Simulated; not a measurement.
The system is Cu3Pd.

```xyz
4
Lattice="3.6900 0.0000 0.0000 0.0000 3.6900 0.0000 0.0000 0.0000 3.6900" Properties=species:S:1:pos:R:3 pbc="T T T"
Pd    0.0000    0.0000    0.0000
Cu    1.8450    1.8450    0.0000
Cu    1.8450    0.0000    1.8450
Cu    0.0000    1.8450    1.8450
```

```yaml
Program: an electronic-structure code
Task: relaxation of cell and atoms
Functional: PBEsol
Dispersion: D4
Potentials_or_basis: built-in PAW
Cutoff: "420 eV (not typed: the program's choice for these potentials)"
k_mesh: 7 × 7 × 7
Occupations: fermi-dirac, width 0.05 eV
Spin: no spin polarisation
```

At the start: volume 12.56 Å³/atom.

Problem. How do energy, volume and symmetry change on relaxing?

Solution. It ends after 5 steps and the volume is 11.96 Å³/atom (-4.8 %); space group Pm-3m (No. 221, to 0.05 Å).

The path:
```csv
step,energy change (eV),largest force (eV/Å),volume (Å³)
1,0.0000,0.0000,50.24
2,-0.0624,0.0000,48.37
3,-0.0661,0.0000,47.78
4,-0.0661,0.0000,47.84
5,-0.0644,0.0000,47.84
```

Final structure:
```cif
data_structure
_symmetry_space_group_name_H-M 'P 1'
_symmetry_Int_Tables_number 1
_cell_length_a 3.6301
_cell_length_b 3.6301
_cell_length_c 3.6301
_cell_angle_alpha 90.000
_cell_angle_beta 90.000
_cell_angle_gamma 90.000
_cell_volume 47.84
loop_
_atom_site_label
_atom_site_type_symbol
_atom_site_fract_x
_atom_site_fract_y
_atom_site_fract_z
_atom_site_occupancy
Pd1 Pd 0.00000 0.00000 0.00000 1
Cu1 Cu 0.50000 0.50000 0.00000 1
Cu2 Cu 0.50000 0.00000 0.50000 1
Cu3 Cu 0.00000 0.50000 0.50000 1
```

Caveat: the plane-wave basis is chosen anew once the cell has moved, so the energies of steps on either side of that aren't comparable; pairwise dispersion overbinds metals, which lowers pressure and volume; the PAW data sets come from PBE, with cores solved anew for the run's functional, which leaves a small shift of forces and pressure.

The PBEsol+D4 cell relaxation behind this (4 atoms in its input) took 9 s (wall time) on 2 threads of AMD EPYC 7R13 (Zen 3), with a peak memory of 0.42 GiB. The command was `dft run input.yaml --threads 2 --pin off --max-ram 5632MiB --backend cpu --events-out ev --progress --plain --runs-dir out`. The host was shared, so the time is rough. The program was a development build.
